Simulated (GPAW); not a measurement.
Crystal: SiC (Moissanite).

```
CELL_PARAMETERS angstrom
3.07600 0.00000 0.00000
-1.53800 2.66389 0.00000
0.00000 0.00000 5.04800
ATOMIC_POSITIONS crystal
Si 0.66667 0.33333 0.50000
Si 0.33333 0.66667 0.00000
C 0.66667 0.33333 0.88500
C 0.33333 0.66667 0.38500
```

* Program: GPAW 26.7.0
* Task: relaxation of cell and atoms
* Functional: OLYP
* Potentials or basis: PAW data sets generated in the run's folder for this functional
* Cutoff: 800 eV
* Basis: pw
* k mesh: 7 × 7 × 4
* Occupations: fermi-dirac, width 0.05 eV
* Spin: no spin polarisation

At the start: pressure 3.6 GPa; volume 10.34 Å³/atom.

**Question.** How do energy, volume and symmetry change on relaxing?

**Answer.** Over 25 steps the energy falls by 10.9 meV/atom and the volume is 10.50 Å³/atom (+1.6 %); space group P6_3mc (No. 186, to 0.05 Å).

The path:
| step | energy change (eV) | largest force (eV/Å) | pressure (GPa) | volume (Å³) |
| --- | --- | --- | --- | --- |
| 1 | 0.0000 | 0.7609 | 3.60 | 41.36 |
| 2 | -0.0218 | 0.5166 | 3.05 | 41.44 |
| 3 | -0.0398 | 0.0678 | 2.19 | 41.57 |
| 4 | -0.0327 | 0.4299 | 1.12 | 41.78 |
| 5 | -0.0346 | 0.3853 | 1.07 | 41.79 |
| 6 | -0.0377 | 0.3019 | 1.00 | 41.80 |
| 7 | -0.0407 | 0.1902 | 0.90 | 41.81 |
| 8 | -0.0426 | 0.0634 | 0.78 | 41.84 |
| 9 | -0.0429 | 0.0633 | 0.62 | 41.87 |
| 10 | -0.0429 | 0.0619 | 0.62 | 41.87 |
| 11 | -0.0429 | 0.0591 | 0.61 | 41.87 |
| 12 | -0.0429 | 0.0549 | 0.60 | 41.87 |
| 13 | -0.0430 | 0.0496 | 0.58 | 41.88 |
| 14 | -0.0430 | 0.0431 | 0.56 | 41.88 |
| 15 | -0.0431 | 0.0357 | 0.54 | 41.88 |
| 16 | -0.0432 | 0.0276 | 0.51 | 41.89 |
| 17 | -0.0432 | 0.0181 | 0.47 | 41.90 |
| 18 | -0.0433 | 0.0074 | 0.42 | 41.91 |
| 19 | -0.0433 | 0.0039 | 0.36 | 41.92 |
| 20 | -0.0434 | 0.0145 | 0.29 | 41.93 |
| 21 | -0.0434 | 0.0228 | 0.21 | 41.95 |
| 22 | -0.0434 | 0.0276 | 0.12 | 41.96 |
| 23 | -0.0435 | 0.0281 | 0.03 | 41.98 |
| 24 | -0.0435 | 0.0234 | -0.07 | 42.00 |
| 25 | -0.0435 | 0.0137 | -0.16 | 42.02 |

Final structure:
```yaml
crystal:
  lattice:
    - [3.09326, 0.00000, 0.00000]
    - [-1.54663, 2.67884, 0.00000]
    - [0.00000, 0.00000, 5.07084]
  atoms:
    - { symbol: Si, position: [0.66667, 0.33333, 0.50455] }
    - { symbol: Si, position: [0.33333, 0.66667, 0.00455] }
    - { symbol: C, position: [0.66667, 0.33333, 0.88045] }
    - { symbol: C, position: [0.33333, 0.66667, 0.38045] }
```

Caveat: the real-space grid changes only in steps as the cell moves.

Timing: the OLYP cell relaxation behind this (4 atoms in its input) needed 6 min (wall time) on one thread of Intel Xeon Platinum 8488C (Sapphire Rapids). The host was shared with other jobs.
